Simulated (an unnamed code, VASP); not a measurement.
**CsI: VASP and the unnamed code over several settings**

```
Cs I
1.0
     4.56670    0.00000    0.00000
     0.00000    4.56670    0.00000
     0.00000    0.00000    4.56670
Cs I
1 1
Cartesian
  0.0000 0.0000 0.0000
  2.2833 2.2833 2.2833
```

Single points on this cell with VASP 6.6.1 and the unnamed code. Each row is one pair of runs. Alike in all rows: spin: off; k mesh: 6 × 6 × 6; smearing: fermi-dirac, width 0.05 eV; VASP's potentials, cutoff: VASP PAW PBE potentials, release 64 (Cs_sv, I), 520 eV.

| level | unnamed code's potentials, cutoff | gap on the k mesh at the Fermi level (eV), VASP | gap on the k mesh at the Fermi level (eV), the unnamed code | least direct gap on the mesh (eV), VASP | least direct gap on the mesh (eV), the unnamed code | pressure (GPa), VASP | pressure (GPa), the unnamed code |
| --- | --- | --- | --- | --- | --- | --- | --- |
| PBE | unnamed-code PAW, 800 eV | 3.88 | 3.89 | 3.96 | 3.97 | 0.8 | 0.8 |
| PBE | unnamed-code NC, 952 eV | 3.88 | 3.89 | 3.96 | 3.97 | 0.8 | 0.8 |
| PBE | unnamed-code PAW earlier set, 520 eV | 3.88 | 3.89 | 3.96 | 3.97 | 0.8 | 0.8 |

Gap on the k mesh at the fermi level (eV): the two programs differ by at most 0.014; least direct gap on the mesh (eV): the two programs differ by at most 0.01; pressure (GPa): the two programs differ by at most 0.03.

Caveats: spin-orbit coupling is left out, which moves the levels of the heavy elements (some rows).

Wall times: PBE single point in the unnamed code (3 runs), 2.3 to 2.9 s each on 2 threads of Arm Neoverse V2. The times give a sense of scale, and aren't a controlled comparison. The hosts were shared, and the unnamed code was a development build.
